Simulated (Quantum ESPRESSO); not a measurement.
Set up this calculation in Quantum ESPRESSO 7.5, as the native input.

| Property | Result |
| --- | --- |
| Task | band structure |
| Functional | PBEsol |
| Potentials or basis | GBRV 1.5 PBEsol |
| Cutoff | 612 eV |
| Density cutoff | 4898 eV |
| k mesh | 8 × 8 × 8 |
| Occupations | fermi-dirac, width 0.05 eV |
| Spin | no spin polarisation |
| Mixing beta | 0.5 |
| Most SCF iterations | 120 |
| SCF threshold | 6e-10 Ry |

Crystal: HgF2.

```
Hg F
1.0
     0.00000    2.77000    2.77000
     2.77000    0.00000    2.77000
     2.77000    2.77000    0.00000
Hg F
1 2
Cartesian
  0.0000 0.0000 0.0000
  4.1550 4.1550 4.1550
  1.3850 1.3850 1.3850
```

These files were run (other wordings do the same):

pw.in

```
&CONTROL
  calculation = 'scf'
  prefix = 'pwscf'
  outdir = './tmp'
  pseudo_dir = './pseudo'
  tprnfor = .true.
  tstress = .true.
  disk_io = 'low'
/
&SYSTEM
  ibrav = 0
  nat = 3
  ntyp = 2
  ecutwfc = 45
  ecutrho = 360
  nbnd = 20
  occupations = 'smearing'
  smearing = 'fd'
  degauss = 0.00367493
/
&ELECTRONS
  conv_thr = 6d-10
  electron_maxstep = 120
  mixing_beta = 0.5
/
ATOMIC_SPECIES
Hg   200.5920 hg_pbesol_v1.uspp.F.UPF
F     18.9984 f_pbesol_v1.4.uspp.F.UPF
CELL_PARAMETERS angstrom
   0.0000000000    2.7700000000    2.7700000000
   2.7700000000    0.0000000000    2.7700000000
   2.7700000000    2.7700000000    0.0000000000
ATOMIC_POSITIONS crystal
Hg     0.0000000000    0.0000000000    0.0000000000
F      0.7500000000    0.7500000000    0.7500000000
F      0.2500000000    0.2500000000    0.2500000000
K_POINTS automatic
8 8 8 0 0 0
```

bands.in

```
&CONTROL
  calculation = 'bands'
  prefix = 'pwscf'
  outdir = './tmp'
  pseudo_dir = './pseudo'
  disk_io = 'low'
  verbosity = 'high'
/
&SYSTEM
  ibrav = 0
  nat = 3
  ntyp = 2
  ecutwfc = 45
  ecutrho = 360
  nbnd = 20
  occupations = 'smearing'
  smearing = 'fd'
  degauss = 0.00367493
/
&ELECTRONS
  conv_thr = 1d-08
  electron_maxstep = 120
  mixing_beta = 0.5
  diago_full_acc = .true.
  startingwfc = 'random'
/
ATOMIC_SPECIES
Hg   200.5920 hg_pbesol_v1.uspp.F.UPF
F     18.9984 f_pbesol_v1.4.uspp.F.UPF
CELL_PARAMETERS angstrom
   0.0000000000    2.7700000000    2.7700000000
   2.7700000000    0.0000000000    2.7700000000
   2.7700000000    2.7700000000    0.0000000000
ATOMIC_POSITIONS crystal
Hg     0.0000000000    0.0000000000    0.0000000000
F      0.7500000000    0.7500000000    0.7500000000
F      0.2500000000    0.2500000000    0.2500000000
K_POINTS crystal
60
 0.0000000000  0.0000000000  0.0000000000 1
 0.0625000000  0.0000000000  0.0625000000 1
 0.1250000000  0.0000000000  0.1250000000 1
 0.1875000000  0.0000000000  0.1875000000 1
 0.2500000000  0.0000000000  0.2500000000 1
 0.3125000000  0.0000000000  0.3125000000 1
 0.3750000000  0.0000000000  0.3750000000 1
 0.4375000000  0.0000000000  0.4375000000 1
 0.5000000000  0.0000000000  0.5000000000 1
 0.5000000000  0.0625000000  0.5625000000 1
 0.5000000000  0.1250000000  0.6250000000 1
 0.5000000000  0.1875000000  0.6875000000 1
 0.5000000000  0.2500000000  0.7500000000 1
 0.4375000000  0.3125000000  0.7500000000 1
 0.3750000000  0.3750000000  0.7500000000 1
 0.3375000000  0.3375000000  0.6750000000 1
 0.3000000000  0.3000000000  0.6000000000 1
 0.2625000000  0.2625000000  0.5250000000 1
 0.2250000000  0.2250000000  0.4500000000 1
 0.1875000000  0.1875000000  0.3750000000 1
 0.1500000000  0.1500000000  0.3000000000 1
 0.1125000000  0.1125000000  0.2250000000 1
 0.0750000000  0.0750000000  0.1500000000 1
 0.0375000000  0.0375000000  0.0750000000 1
 0.0000000000  0.0000000000  0.0000000000 1
 0.0625000000  0.0625000000  0.0625000000 1
 0.1250000000  0.1250000000  0.1250000000 1
 0.1875000000  0.1875000000  0.1875000000 1
 0.2500000000  0.2500000000  0.2500000000 1
 0.3125000000  0.3125000000  0.3125000000 1
 0.3750000000  0.3750000000  0.3750000000 1
 0.4375000000  0.4375000000  0.4375000000 1
 0.5000000000  0.5000000000  0.5000000000 1
 0.5250000000  0.4500000000  0.5250000000 1
 0.5500000000  0.4000000000  0.5500000000 1
 0.5750000000  0.3500000000  0.5750000000 1
 0.6000000000  0.3000000000  0.6000000000 1
 0.6250000000  0.2500000000  0.6250000000 1
 0.5833333333  0.2500000000  0.6666666667 1
 0.5416666667  0.2500000000  0.7083333333 1
 0.5000000000  0.2500000000  0.7500000000 1
 0.5000000000  0.2857142857  0.7142857143 1
 0.5000000000  0.3214285714  0.6785714286 1
 0.5000000000  0.3571428571  0.6428571429 1
 0.5000000000  0.3928571429  0.6071428571 1
 0.5000000000  0.4285714286  0.5714285714 1
 0.5000000000  0.4642857143  0.5357142857 1
 0.5000000000  0.5000000000  0.5000000000 1
 0.4821428571  0.4821428571  0.5357142857 1
 0.4642857143  0.4642857143  0.5714285714 1
 0.4464285714  0.4464285714  0.6071428571 1
 0.4285714286  0.4285714286  0.6428571429 1
 0.4107142857  0.4107142857  0.6785714286 1
 0.3928571429  0.3928571429  0.7142857143 1
 0.3750000000  0.3750000000  0.7500000000 1
 0.6250000000  0.2500000000  0.6250000000 1
 0.5937500000  0.1875000000  0.5937500000 1
 0.5625000000  0.1250000000  0.5625000000 1
 0.5312500000  0.0625000000  0.5312500000 1
 0.5000000000  0.0000000000  0.5000000000 1
```

Potentials or basis: GBRV 1.5 PBEsol.

Run with:

```console
$ OMP_NUM_THREADS=1 mpirun -n 2 pw.x -nk 2 -in pw.in > pw.out
$ OMP_NUM_THREADS=1 mpirun -n 2 pw.x -nk 2 -in bands.in > bands.out
```

It gave:

The pressure is 0.3 GPa. The band gap on the k mesh is 0.69 eV, direct and the band gap along the path is 0.69 eV, direct.

Caveat: spin-orbit coupling is left out, which moves the levels of the heavy elements.

Run time: 15 s on 2 MPI ranks on Intel(R) Xeon(R) 6975P-C (Granite Rapids), on a shared host, peak memory 0.26 GiB a rank.
